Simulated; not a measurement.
Crystal: TaCuN2.

```
Ta Cu N
1.0
     1.56800    0.90529    5.81267
    -1.56800    0.90529    5.81267
     0.00000   -1.81057    5.81267
Ta Cu N
1 1 2
Cartesian
  0.0000 0.0000 8.7190
  0.0000 0.0000 0.0000
  0.0000 0.0000 15.3629
  0.0000 0.0000 2.0751
```

Base run:

| Quantity | Value |
| --- | --- |
| Program | unnamed code |
| Functional | r2SCAN |
| Potentials or basis | all-electron LAPW, scalar-relativistic |
| Cutoff | 415 eV (chosen from the basis error) |
| Basis error allowed | 0.002 eV/atom |
| k mesh | 10 × 10 × 10 |
| Occupations | fermi-dirac, width 0.05 eV |
| Spin | no spin polarisation |

Its results: band gap on the k mesh 1.32 eV, indirect (least direct gap 1.67 eV); pressure 20.7 GPa; largest force 6.693 eV/Å.

Problem. The run is repeated on the same cell with these changes: functional from r2SCAN to LDA. What comes out?

Solution. Band gap on the k mesh 0.92 eV, indirect (least direct gap 1.37 eV); pressure 12.3 GPa; largest force 6.284 eV/Å.

r2SCAN gives the wider gap, since meta-GGAs in the generalised Kohn-Sham scheme recover part of the derivative discontinuity.

Caveats: spin-orbit coupling is left out, which moves the levels of the heavy elements; forces of over 1 eV/Å show positions far from the minimum, so gaps and moduli don't describe the material at rest.

A k mesh can miss the band edges.

Wall time of the runs with 4 atoms in the input: LDA band structure, 71 s; r2SCAN band structure, 81 s. They ran on 2 threads of Arm Neoverse V2. Launch command: `dft run input.yaml --threads 2 --pin off --max-ram 8192MiB --backend cpu --events-out ev --progress --plain --runs-dir out`. The times give a sense of scale, and aren't a controlled comparison. The hosts were shared, and the program was a development build.
